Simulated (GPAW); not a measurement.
Wanted: an ASE script for a GPAW 26.7.0 run.

```
Task                : dielectric tensor
Functional          : PBE
Potentials or basis : GPAW PAW data sets (gpaw-data 1.2.1)
Cutoff              : 450 eV
Basis               : pw
k mesh              : 6 × 6 × 4
Occupations         : fermi-dirac, width 0.001 eV
Spin                : no spin polarisation
Response ecut       : 80 eV
Maxiter             : 150
Response k mesh     : 19 × 19 × 10
Response bands      : 40
Kernels             : ["RPA", "ALDA_X", "LR0.3"]
Coarser k mesh      : 14 × 14 × 7
```

The structure of GaAs lies in POSCAR:

```
GaAs
1.0
    3.9935904432      0.0000000000      0.0000000000
   -1.9967952216      3.4585507761      0.0000000000
    0.0000000000      0.0000000000      6.5861091900
As Ga
2 2
Direct
    0.6666666667      0.3333333333      0.8740159000
    0.3333333333      0.6666666667      0.3740159000
    0.6666666667      0.3333333333      0.4999841000
    0.3333333333      0.6666666667      0.9999841000
```

Measurements of this composition are mostly on another form, of space group No. 216.

These files were run (other wordings do the same):

run.py

```python
import numpy as np
from ase.dft.bandgap import bandgap
from ase.io import read, write
from gpaw import GPAW, PW
from gpaw.response.df import DielectricFunction

atoms = read('POSCAR')

calc = GPAW(mode=PW(450),
            xc='PBE',
            kpts={'size': (6, 6, 4), 'gamma': True},
            occupations={'name': 'fermi-dirac', 'width': 0.001},
            nbands=18,
            convergence={'density': 1e-06},
            maxiter=150,
            txt='gpaw.txt')
atoms.calc = calc
energy = atoms.get_potential_energy()
calc.write('gs.gpw')
write('result.traj', atoms)
print(f'Energy: {energy:.6f} eV')
print('Fermi level:', round(calc.get_fermi_level(), 4), 'eV')
print(f'Gap: {bandgap(calc)[0]:.4f} eV, direct: {bandgap(calc, direct=True)[0]:.4f} eV')

for size in [(14, 14, 7), (19, 19, 10)]:
    name = 'x'.join(str(n) for n in size)
    dense = calc.fixed_density(kpts={'size': size, 'gamma': True},
                               nbands=46, convergence={'bands': 40},
                               update_fermi_level=True, txt=f'dense-{name}.txt')
    dense.write(f'{name}.gpw', mode='all')
    df = DielectricFunction(f'{name}.gpw', frequencies=np.array([0.0]), hilbert=False, eta=0.001,
                            ecut=80, nbands=40, intraband=False, txt=f'df-{name}.txt')
    for xc in ['RPA', 'ALDA_X', 'LR0.3']:
        for direction in ['x', 'y', 'z', [0, 1, 1], [1, 0, 1], [1, 1, 0]]:
            e0, e = df.get_macroscopic_dielectric_constant(xc=xc, direction=direction)
            print(f'{name} {xc} {direction}: {e0:.4f} without, {e:.4f} with local fields')
```

Potentials or basis: GPAW PAW data sets (gpaw-data 1.2.1), pw.

Command:

```bash
$ OMP_NUM_THREADS=1 python run.py
```

Results of the run:

| Property | Result |
| --- | --- |
| Band gap on the k mesh | 0.53 eV, direct |
| Electronic dielectric tensor (diagonal) | 12.11, 12.11, 12.00 |

Caveat: the dielectric constant isn't converged in the k mesh; the gap is small at this level, which inflates the dielectric constant; the long-wavelength limit can be off by a per cent or two; an odd mesh through Γ misses points on the zone boundary, where band edges often lie.

It took 14 min on 1 thread of Arm Neoverse V2, with other jobs on the host, peak memory 2.1 GiB.
